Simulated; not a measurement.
MgSe: band structure with PBEsol

The system is MgSe.

```
Se Mg
1.0
     4.22147    0.00000    0.00000
    -2.11073    3.65590    0.00000
     0.00000    0.00000    6.81672
Se Mg
2 2
Cartesian
  0.0000 2.4373 2.5678
  2.1107 1.2186 5.9761
  0.0000 2.4373 6.8052
  2.1107 1.2186 3.3969
```

The cell comes from a database or a generator and needn't be the stable form of this composition.

```yaml
Program: an electronic-structure code
Task: band structure
Functional: PBEsol
Potentials_or_basis: built-in PAW
Cutoff: "420 eV (not typed: the program's choice for these potentials)"
k_mesh: 7 × 7 × 4
Occupations: fermi-dirac, width 0.05 eV
Spin: no spin polarisation
Path: "[[\"G\", \"M\", \"K\", \"G\", \"A\", \"L\", \"H\", \"A\"], [\"L\", \"M\"], [\"K\", \"H\"]]"
Points_for_each_segment_of_the_path: 14
```

```json
{"Pressure": "-0.3 GPa", "Largest force": "0.012 eV/Å", "Band gap on the k mesh": "2.52 eV, direct", "Band gap along the path": "2.52 eV, direct"}
```

Forces on the atoms (eV/Å):
```
Se   0.000  0.000  0.012
Se   0.000  0.000  0.012
Mg   0.000  0.000 -0.012
Mg   0.000  0.000 -0.012
```

Stress tensor (GPa, compression positive):
```
-0.23  0.00  0.00
 0.00 -0.23  0.00
 0.00  0.00 -0.30
```

Levels at the corners of the path, in eV from the valence-band top:
```csv
point,band 23,band 24,band 25,band 26,band 27,band 28,band 29,band 30
Γ,-0.50,-0.06,-0.06,0.00,2.52,3.83,6.74,6.74
M,-1.94,-1.22,-0.97,-0.43,4.08,4.57,5.06,6.80
K,-2.41,-1.39,-1.39,-1.37,4.25,6.69,6.79,6.79
Γ,-0.50,-0.06,-0.06,0.00,2.52,3.83,6.74,6.74
A,-0.29,-0.29,-0.29,-0.29,4.07,4.07,6.88,6.88
L,-0.86,-0.86,-0.85,-0.85,3.94,3.94,5.52,5.52
H,-1.99,-1.99,-0.56,-0.56,4.94,4.94,5.86,5.86
A,-0.29,-0.29,-0.29,-0.29,4.07,4.07,6.88,6.88
L,-0.86,-0.86,-0.85,-0.85,3.94,3.94,5.52,5.52
M,-1.94,-1.22,-0.97,-0.43,4.08,4.57,5.06,6.80
K,-2.41,-1.39,-1.39,-1.37,4.25,6.69,6.79,6.79
H,-1.99,-1.99,-0.56,-0.56,4.94,4.94,5.86,5.86
```

It took 17 s on 2 threads of Intel(R) Xeon(R) Processor @ 2.70GHz, with other jobs on the host, peak memory 0.53 GiB.

Caveat: the PAW data sets come from PBE, with cores solved anew for the run's functional, which leaves a small shift of forces and pressure. A hybrid or GW would open this gap; PBEsol tends to underestimate it.
